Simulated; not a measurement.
A 6-atom cell of BAsO4 started from a crystallographic database, relaxed with r2SCAN. It is tetragonal, I-4 (No. 82); a = 4.485 Å, c = 6.813 Å in the conventional setting, 11.42 Å³ an atom. Around B lie 4 O at 1.47 Å; around As lie 4 O at 1.69 Å; around O lie 1 B at 1.47 Å and 1 As at 1.69 Å.

```cif
data_structure
_symmetry_space_group_name_H-M 'P 1'
_symmetry_Int_Tables_number 1
_cell_length_a 4.6544
_cell_length_b 4.6544
_cell_length_c 4.6544
_cell_angle_alpha 122.392
_cell_angle_beta 122.392
_cell_angle_gamma 85.905
_cell_volume 68.53
loop_
_atom_site_label
_atom_site_type_symbol
_atom_site_fract_x
_atom_site_fract_y
_atom_site_fract_z
_atom_site_occupancy
B1 B 0.75000 0.25000 0.50000 1
As1 As 0.00000 0.00000 0.00000 1
O1 O 0.40798 0.29050 0.43342 1
O2 O 0.70950 0.14292 0.11748 1
O3 O 0.85708 0.97456 0.56658 1
O4 O 0.02544 0.59202 0.88252 1
```

The questions ask for values computed with an electronic-structure code on this geometry. The values are computed, non-magnetic, and not measurements.

Given (8×8×8 mesh): The LDA gap is indirect, 4.69 eV (N to Γ), below the direct gap of 5.19 eV at Γ.

Task: What does PBE give for the gap (8×8×8 mesh)?

Result: The PBE gap is indirect, 4.86 eV (N to Γ), below the direct gap of 5.34 eV at Γ. The gap differs by +0.17 eV from LDA's.

Task: How does the gap change from LDA to PBE+SOC (8×8×8)?

Result: With PBE+SOC the valence top lies at N and the conduction bottom at Γ, 4.86 eV higher; the smallest vertical gap, at Γ, is 5.34 eV. Spin-orbit coupling itself accounts for 0.00 eV. The gap differs by +0.17 eV from LDA's.

Task: Estimate the gap with HSE06 on 4×4×4.

Result: The HSE06 gap is indirect, 6.86 eV (N to Γ), below the direct gap of 7.30 eV at Γ. The gap differs by +2.17 eV from LDA's.

Task: How does the gap change from LDA to DDH-PBE0 (4×4×4)?

Result: DDH-PBE0 gives an indirect gap of 8.59 eV, from N to Γ; the least direct gap is 9.00 eV at Γ. The share of exact exchange is 0.335. The gap differs by +3.90 eV from LDA's.

Task: Order these levels by the gap that they give, smallest first.
A. LDA
B. PBE0
C. HSE06
D. r2SCAN
E. DDH-PBE0
F. r2SCANh
G. PBE

Result: A (4.69 eV), G (4.86 eV), D (5.52 eV), F (6.52 eV), C (6.86 eV), B (7.63 eV), E (8.59 eV).

Task: What are ε∞ and the Born charges with PBE?

Result: The clamped-ion dielectric constant comes out as 2.96 along x and y, 3.04 along z. Born charges, averaged over directions: B +2.71, As +3.70, O -1.60 e.

Only the levels marked +SOC include spin-orbit coupling.

The meshes of the hybrids are coarse, so their gaps aren't converged to the digits shown.

Timing: 11 timed runs behind this (inputs of 6 atoms) took 5.1 s to 1.7 min of wall time each (median 40 s), on 2 threads of AMD EPYC 7R13 (Zen 3), plus one NVIDIA H100 GPU for 5 of the runs. For example: LDA single point, 5.1 s on 2 threads; PBE band structure, 7.2 s on 2 threads; PBE relaxation, 40 s on 2 threads; r2SCANh single point, 40 s on one NVIDIA H100 GPU, with 2 threads; PBE0 single point, 63 s on one NVIDIA H100 GPU, with 2 threads; r2SCAN relaxation, 75 s on 2 threads. The times give a sense of scale, and aren't a controlled comparison. The hosts were shared, and the program was a development build.
